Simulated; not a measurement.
CaF2 (started from an entry of an open crystallographic database), relaxed with r2SCAN, was run under altered settings. All numbers are computed, without spin polarisation but where a row says otherwise.

```
CELL_PARAMETERS angstrom
0.00000 2.71959 2.71959
2.71959 0.00000 2.71959
2.71959 2.71959 0.00000
ATOMIC_POSITIONS crystal
Ca 0.00000 0.00000 0.00000
F 0.25000 0.25000 0.25000
F 0.75000 0.75000 0.75000
```

The base run's other keys:
```yaml
kpoints:
  mp_grid: { grid: [6, 6, 6] }
hamiltonian:
  xc: r2scan
scf:
  occupations: { method: fixed }
  n_extra_bands: 4
```

It takes 6 iterations with 965 plane waves at 500 eV and 16 k points, and leaves a mean stress of 0.00 GPa. The gap over this mesh is 8.032 eV.

Outcomes, with energy and stress as changes against the base:
```csv
setting,outcome,ΔF (meV/atom),Δ mean stress (GPa),gap on the mesh (eV),iterations
scf.mixing.ndim: 1,converged,0.0,0.00,8.032,16
"kpoints.mp_grid.shift: [0.5, 0.5, 0.5]","converged, warned",0.0,0.00,8.268,6
accuracy: high,converged,0.0,0.00,8.032,7
basis.ecutwfc: 0,refused,–,–,–,–
basis.xc_grid: 3,converged,0.0,0.00,8.032,6
scf.mixing.preconditioner: resta,converged,0.0,0.00,8.032,6
basis.ecutwfc: 500,converged,0.0,0.00,8.032,6
scf.n_extra_bands: 1,converged,0.0,0.00,8.032,6
magnetization.initial_magnetization: 0.5,refused,–,–,–,–
scf.occupations: methfessel_paxton 0.5,converged,0.0,0.00,8.032,6
basis.ecutwfc: 40,refused,–,–,–,–
basis.ecutrho_ratio: 12,converged,0.0,0.00,8.032,6
hamiltonian.xc: lda (cutoff then 420 eV),converged,–,-5.54,6.999,6
hamiltonian.xc: scan,refused,–,–,–,–
```
A dash marks a value that wasn't obtained or can't be compared. Stress is positive in compression. Its mean hides that meshes of lower symmetry stress the axes unequally.

- kpoints.mp_grid.shift: [0.5, 0.5, 0.5]. The free energy moves by 0.0 meV an atom, the mean stress by 0.00 GPa and the gap on the mesh by +0.236 eV (to 8.268). The mesh breaks the crystal's symmetry, so the stress, and any force that symmetry no longer fixes, lose it too. The gap changes mostly because other points are sampled; a mesh that misses a band edge overestimates it. Warned: symmetry narrowed by mesh.
- basis.ecutwfc: 0. It is rejected at once. Error: invalid value for `basis.ecutwfc`: must be finite and > 0; got 0 eV
- magnetization.initial_magnetization: 0.5. The program doesn't start. Error: inconsistent input (scf.occupations.method, magnetization): a σ = 0 step fill (method: fixed, or a smearing width below the step floor) with no hard lock on the total moment puts the same N_el/2 bands in each spin channel, which gives a total moment of zero, but the starting moments sum to +0.5000 μB […]
- basis.ecutwfc: 40. The program doesn't start. Error: inconsistent input (scf.n_extra_bands, basis.ecutwfc, kpoints): n_bands = 16 exceeds the smallest per-k basis n_pw = 15 (k-point 0, counted from 0 among those solved) — raise basis.ecutwfc or lower scf.n_extra_bands
- hamiltonian.xc: lda. The cutoff follows the functional, from 500 to 420 eV. The mean stress moves by -5.54 GPa and the gap on the mesh by -1.033 eV (to 6.999). It's another functional on the same cell, so totals aren't comparable.
- hamiltonian.xc: scan. It is rejected at once. Error: YAML parse error: line 13 column 7: hamiltonian.xc: unknown variant `scan`, expected one of […]

Within 1 meV an atom, 0.1 GPa and 0.005 eV of the base stay: scf.mixing.ndim: 1; accuracy: high; basis.xc_grid: 3; scf.mixing.preconditioner: resta; basis.ecutwfc: 500; scf.n_extra_bands: 1; scf.occupations: methfessel_paxton 0.5; basis.ecutrho_ratio: 12.
